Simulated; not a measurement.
## Stationary points along a deformation path in Sr₂NCl

Theory: DFT r2SCAN, scalar-relativistic, plane waves, PAW. Settings: plane waves to 500 eV, k-mesh 12×12×12 (Γ-centred), Gaussian smearing 0.05 eV. No spin polarisation. Energies are free energies at this smearing, counted from the undisturbed cell; pressure is positive in compression.

The undisturbed cell (as given, not relaxed at this level; it stands at 0.4 GPa, and it needn't be the usual structure):

```
CELL_PARAMETERS angstrom
1.94430 1.12254 6.96590
-1.94430 1.12254 6.96590
0.00000 -2.24508 6.96590
ATOMIC_POSITIONS crystal
Sr 0.23080 0.23080 0.23080
Sr 0.76920 0.76920 0.76920
N 0.50000 0.50000 0.50000
Cl 0.00000 0.00000 0.00000
```

At fixed volume and fractional coordinates, lengths along (0.000, 0.000, 1.000) are scaled against those across it; ρ is that ratio over its starting value. V = 22.805 Å³/atom. Δσ is the stress along the axis less the mean stress across it (compression positive).

```csv
ρ,ΔE (meV/atom),Δσ (GPa),space group
0.800,144.5,11.33,R-3m
0.850,84.3,9.47,R-3m
0.920,26.0,5.82,R-3m
0.960,7.5,3.30,R-3m
1.000,0.0,0.50,R-3m
1.050,6.4,-3.34,R-3m
1.100,30.1,-7.52,R-3m
1.200,129.1,-16.78,R-3m
1.300,294.2,-26.93,R-3m
```

Question: How does the stress give the slope of the energy, and where is the energy stationary?

Answer: Along the path d ln(length) is 2/3 d ln ρ on the axis and −1/3 d ln ρ across it, so dE/d ln ρ = −(2/3) V Δσ: the energy falls with ρ where Δσ is positive. Δσ vanishes or changes sign between ρ = 1.000 and 1.050, a minimum (near 1.01 by linear interpolation). Pairs of stationary points between two samples would go unseen, and could change a minimum read from distant neighbours into a maximum.

Question: Integrate that slope from ρ = 1 to 0.850 by the trapezoid rule.

Answer: With V/N in Å³ and 1 eV/Å³ = 160.2 GPa the slopes at ρ = 1.000, 0.960, 0.920, 0.850 are -47, -313, -552, -898 meV/atom per unit of ln ρ. The steps add 7.3 + 18.4 + 57.4 = 83.2 meV/atom, against 84.3 from the energies; the trapezoid rule misses the curvature of the slope within each step.

Forces appear on the atoms along this scan, and letting them relax would lower the energy and soften the response.

Cost: 9 runs of about 8.7 core-minutes in all, on Arm Neoverse V1 (shared hosts).